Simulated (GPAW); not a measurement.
Runs of GPAW 26.7.0 on TiNi. The structure is cubic, space group Pm-3m (No. 221). Conventional cell: a = 2.988 Å, b = 2.988 Å, c = 2.988 Å, α = 90.00°, β = 90.00°, γ = 90.00°. Ni (site symmetry m-3m) has 8 Ti at 2.59 Å as nearest neighbours. Ti (site symmetry m-3m) is surrounded by 8 Ni at 2.59 Å. The cell comes from a database or a generator and needn't be the stable form of this composition.

```tsv
task	level	potentials or basis	spin	cell	band path	band points	eigensolver	optimizer	fmax	gap on the mesh (eV)	pressure (GPa)	moment (μB)	relaxed volume (Å³/atom)
band structure	LDA	the program's PAW data sets (release 1.2.1) made for this functional, pw	collinear, ferromagnetic start	as given	GXMGRX,MR	60	-	-	-	-	(a)	0.00	-
relaxation of cell and atoms	BLYP+D4	PAW data sets generated in the run's folder for this functional, pw	collinear, ferromagnetic start	relaxed	-	-	davidson	BFGS	0.02 eV/Å	none	0.0	0.00	(c)
relaxation of cell and atoms	LDA	the program's PAW data sets (release 1.2.1) made for this functional, pw	collinear, ferromagnetic start	relaxed	-	-	-	FIRE	0.05 eV/Å	none	0.6	0.00	-
relaxation of cell and atoms	PBEsol+D4	PAW data sets generated in the run's folder for this functional, pw	collinear, ferromagnetic start	relaxed	-	-	-	FIRE	0.05 eV/Å	none	0.4	0.00	12.97
relaxation of cell and atoms	PBEsol	PAW data sets generated in the run's folder for this functional, pw	collinear, ferromagnetic start	relaxed	-	-	-	FIRE	0.01 eV/Å	none	0.1	0.00	13.14
relaxation of cell and atoms	BLYP+D3(BJ)	PAW data sets generated in the run's folder for this functional, pw	collinear, ferromagnetic start	relaxed	-	-	davidson	BFGS	0.01 eV/Å	none	0.0	0.00	12.80
single point	rSCAN	GPAW PAW data sets (gpaw-data 1.2.1), pw	collinear, antiferromagnetic start	as given	-	-	-	-	-	none	0.2	0.51	-
hyperfine couplings	PBEsol	PAW data sets generated in the run's folder for this functional, pw	collinear, ferromagnetic start	as given	-	-	-	-	-	none	(b)	0.00	-
```

Alike in all rows: k mesh 9 × 9 × 9; cutoff (eV) 600; smearing fermi-dirac 0.05 eV.

Q: Estimate the missing entries.

A: (a) -8.5; (b) -2.6; (c) 13.52.

Caveats: the stock nickel data set gives pressures a few GPa off other programs; each step starts from the last one's moments, so a moment once lost doesn't come back (some runs); the real-space grid changes only in steps as the cell moves (some runs); pairwise dispersion overbinds metals, which lowers pressure and volume (some runs); the PAW data sets were made with another functional, which shifts forces and pressure a little (some runs); the dipolar part lacks the spin inside other atoms' spheres (some runs).

A k mesh can miss the band edges.

A gap of «none» marks a metal or a gap under the smearing width.

Not every run made on this cell is shown here.

Cost: 8 timed runs behind this (inputs of 2 atoms) took 46 s to 5 min of wall time each (median 2.7 min), on one thread of Arm Neoverse V1 or Arm Neoverse V2. Of these: LDA band structure, 81 s; BLYP+D4 cell relaxation, 1.9 min; BLYP+D3(BJ) cell relaxation, 2.4 min; LDA cell relaxation, 4 min; PBEsol cell relaxation, 4.2 min; rSCAN single point, 5 min. This isn't a like-for-like benchmark. The hosts were shared with other jobs, which can slow a run.
